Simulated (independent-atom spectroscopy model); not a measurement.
**BaHgO₂: ion backscattering**

Material: BaHgO₂, density 6.303 g/cm³ (from a DFT-relaxed cell). Simulated ion backscattering from a thin film (Rutherford cross sections with L'Ecuyer screening, mean atomic weights, no energy loss or resonances); ideal resolution, and atoms about as light as the ion give no peak.

Conditions: 2 MeV ⁴He ions, scattering angle 160°.

| energy (keV) | assignment | relative intensity | kinematic factor | cross section (b/sr) |
| --- | --- | --- | --- | --- |
| 742 | O | 1.8 | 0.3708 | 0.0780 |
| 1786 | Ba | 49.3 | 0.8931 | 4.27 |
| 1851 | Hg | 100.0 | 0.9255 | 8.66 |

Task: How do the shares of the listed intensity compare with the atomic fractions?

Result: Hg: 66.2 % of the intensity, 25.0 % of the atoms; Ba: 32.6 % of the intensity, 25.0 % of the atoms; O: 1.2 % of the intensity, 50.0 % of the atoms. The Rutherford cross section grows roughly as Z².
